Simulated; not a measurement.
**NaHO: single run**

The command:

```bash
dft run input.yaml --threads 1 --pin off --max-ram 2560MiB --backend cpu --events-out ev --progress --plain --runs-dir out
```

The input file (plane waves):

```yaml
crystal:
  lattice:
    - [3.377766, 0.0, 0.0]
    - [0.0, 3.478745, 0.0]
    - [1.287984, 0.0, 5.77295]
  atoms:
    - { symbol: O, position: [0.164, 0.25, 0.236] }
    - { symbol: O, position: [0.836, 0.75, 0.764] }
    - { symbol: H, position: [0.073, 0.25, 0.389] }
    - { symbol: H, position: [0.927, 0.75, 0.611] }
    - { symbol: Na, position: [0.32, 0.25, 0.821] }
    - { symbol: Na, position: [0.68, 0.75, 0.179] }
  symmetry: { detect: false }
kpoints:
  mp_grid: { grid: [6, 5, 3], shift: [0, 0, 0] }
magnetization:
  spin_polarized: false
scf:
  occupations: { method: methfessel_paxton, width: 0.0545 }
hamiltonian:
  pseudopotentials: { kind: paw }
  xc: pbe
basis:
  ecutwfc: 420
output:
  forces: true
  stress: true
  eigenvalues: true
  write_density: true
  write_potential: true
  elf: true
  volumetric_format: npy
```

Origin of the cell: a database entry, scaled a little.

Output (shortened):

```
Pseudopotentials: kind: paw
Pseudopotential: O, paw, valence charge 6, recommended cutoff 420 eV (normal), O.paw
Pseudopotential: H, paw, valence charge 1, recommended cutoff 420 eV (normal), H.paw
Pseudopotential: Na, paw, valence charge 9, recommended cutoff 420 eV (normal), Na.paw
Functional definition: PBE
  exchange = pbe_x(kappa = kappa, mu = beta*pi^2/3)
  correlation = pbe_c(beta = beta)
Crystal: 6 atoms, lattice volume = 67.834 Å³
Basis set: ecut = 420 eV, 1331 PW (Γ), exchange–correlation on 48×48×80 points (8 copies of the dense FFT grid, shifted against one another)
Bands: 22, of which v1, the nominal top of the filled ones, is band 16 counted from 1 (15 counted from 0)
Symmetry: 1 space group operations
k-points: 46 of 90 (time reversal used)
[… 6 lines left out …]
Initial density: superposition of atomic densities (neutral atoms: chi_scale 0, normalization atom), corrected by the library's trained network
Functional: x = pbe(κ = 0.804, μ = 0.219515), c = pbe(β = 0.066725)
SCF iter   1: F=—  HF=-4142.032455 eV  Δρ=1.12e-3  dr2=3.28e-4  defer=15
SCF iter   2: F=—  HF=-4142.031699 eV  S|Δr|=    0.00e0  Δρ=5.59e-4  dr2=8.03e-5  defer=18
SCF iter   3: F=—  HF=-4142.031412 eV  S|Δr|=    0.00e0  Δρ=2.22e-4  dr2=2.67e-5  defer=18
SCF iter   4: F=—  HF=-4142.031400 eV  S|Δr|=    0.00e0  Δρ=7.81e-5  dr2=2.29e-6  defer=18
SCF iter   5: F=—  HF=-4142.031400 eV  S|Δr|=    0.00e0  Δρ=3.18e-5  dr2=3.08e-7  defer=18
SCF iter   6: F=-4142.031400 eV  HF=-4142.031400 eV  S|Δr|=    0.00e0  Δρ=6.95e-6  dr2=1.26e-8
SCF 1 converged in 6 iterations: F = -4142.031400 eV  dr2 = 1.26e-8
SCF converged after 6 iterations
Stability not checked: this state was not tested for a lower state beside it, because cold or Methfessel-Paxton smearing, or corrected tetrahedra, fill the levels in a way that the test cannot read (fill_not_monotonic; […]
Free energy (F): -4142.031400 eV
Harris-Foulkes:  -4142.031400 eV  (|F-HF|=3.44e-9)
Internal energy: -4142.031400 eV  (E = F + TS)
E sigma→0 (E₀):  -4142.031400 eV
Fermi energy:    2.967273 eV
--- Per-component energies (eV) ---
  E_band       = -496.641447
  E_kinetic    = 626.883986
  E_local      = -3474.811244  (includes V_loc(G=0)·N_el)
  E_nonlocal   = 331.545985
  E_hartree    = 1244.119450
  E_xc         = -245.922527
  E_vxc        = -314.659262  (∫ρ·V_xc dr)
  E_paw        = -844.910024  (= ΣΔE_a)
  E_vpaw       = -153.846220  (= ΣTr[D̂ρ^β])
  E_aug_tail   = 0.002011  (compensation charges beyond the density's cutoff)
  E_ewald      = -1778.939036
  E_smearing   = -0.000000  (= −TS)
  Σ components = -4142.031400   (vs F -4142.031400, Δ=0.00e0)
--- Forces (eV/Å), atoms counted from 1 ---
  atom   1  O      0.641582     0.000000    -5.116754
  atom   2  O     -0.641583    -0.000000     5.116760
  atom   3  H     -0.635363     0.000000     5.012961
  atom   4  H      0.635364    -0.000000    -5.012968
  atom   5  Na     0.014382     0.000000     0.104906
  atom   6  Na    -0.014382    -0.000000    -0.104906
  max |Σ_I F_I| component: 1.10e-6 eV/Å
--- Stress (GPa, compression-positive) ---
        1.075811      -0.000000      -2.217221
       -0.000000      -1.119355       0.000001
       -2.217222       0.000001      20.049594
  P = ⅓ Tr σ = 6.6687 GPa (66.687 kbar)
```

The run took 13 s on 1 thread of Arm Neoverse N1, on a shared host, peak memory 0.35 GiB, from the program's own first density.
